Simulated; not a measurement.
## Cu: strain energy, fitted

Cu, Fm-3m, a = 3.563 Å. The program: PBEsol, PAW, 420 eV, Γ-centred 20×20×14 mesh on 2 atoms, Gaussian smearing 0.10 eV; no spin polarisation. Series: uniaxial strain along c, with a, b and atoms relaxed; x is the strain in per cent. The axes a, b, c are those of the computed cell (2.520, 2.520, 3.563 Å), along [1 1 0], [-1 1 0], [0 0 1] of the cell named above. y is the free energy over the unstrained cell, V0 = 11.312 Å³/atom.

```tsv
x (%)	y (meV/atom)
-6.0	9.05
-4.0	4.15
-2.0	0.94
0.0	0.00
2.0	?
4.0	6.16
6.0	13.42
```

Problem. Fit y = c2 x² + c3 x³ to the other rows, turn c2 into a modulus, and predict the missing energy.

Solution. Least squares on the rows shown. y = 0.3135 x² + 0.01058 x³. In eV per unit strain² c2 is 3.135; this is Young's modulus along the axis (E = ½ Y V0 ε²): 2 × 3.135 × 160.2 / (11.312) = 89 GPa. At x = 2.0 the fit asked for gives 1.34 meV/atom. The run gave 1.69 meV/atom, so the fit is 0.35 meV/atom too low, within twice the rms miss on the fitted rows (0.26 meV/atom).

Cost: 7 runs of about 8.8 core-minutes in all, on Arm Neoverse V1 (shared hosts).